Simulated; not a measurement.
Ba2ZrS4 (I4/mmm) from a database structure, relaxed with r2SCAN in a PAW code: space group I4/mmm (No. 139), tetragonal; a = 4.982 Å, c = 15.820 Å in the conventional setting, 28.05 Å³ an atom. Ba has 9 S at 3.09–3.54 Å; Zr has 6 S at 2.49–2.58 Å; S has 2 Zr at 2.49 Å and 4 Ba at 3.35 Å; S has 1 Zr at 2.58 Å and 5 Ba at 3.09–3.54 Å. The primitive cell holds 7 atoms in 196.37 Å³. (Simulation; spin polarisation is off.)

Computed values: PBE gives a gap of 0.62 eV and PBE0 (25 % exact exchange) 2.05 eV; one over PBE's mean ε∞ is 0.138. HSE06 (4×4×4) gives a least gap of 1.37 eV and a least direct gap of 1.56 eV.

Task: What is the density?

Result: The cell holds 2 Ba, 1 Zr, 4 S: M = 2×137.327 + 1×91.224 + 4×32.060 = 494.12 u in V = 196.37 Å³. ρ = 1.66054 × M/V = 1.66054 × 494.12/196.37 = 4.178 g/cm³, for the static r2SCAN lattice.

Task: Taking the gap as linear in the share of unscreened exchange, estimate the gap of the hybrid whose share is 1/ε∞.

Result: The slope is (2.05 − 0.62)/0.25 = 5.72 eV per unit share, so E_g ≈ 0.62 + 5.72 × 0.138 = 1.41 eV. The run with that share gives 1.39 eV (4×4×4 mesh), -0.02 eV from the straight line.

Task: At what wavelength does absorption set in by HSE06, excitons left aside?

Result: λ = 1239.84 eV nm/E: 905 nm for the least gap, where it needs phonons and is weak, and 795 nm for direct transitions.

The runs are scalar-relativistic, without spin-orbit coupling.

Cost: 8 timed runs behind this (inputs of 7 atoms) took 2.6 s to 2.4 min of wall time each (median 45 s), on 4 threads of AMD EPYC 9R45 (Zen 5). For example: PBE band structure, 3.9 s; PBE relaxation, 7.4 s; r2SCAN relaxation, 17 s; PBE0 single point, 96 s; HSE06 single point, 1.7 min. Each time covers all that its run computed. The hosts were shared, so the times are rough. The program was a development build.
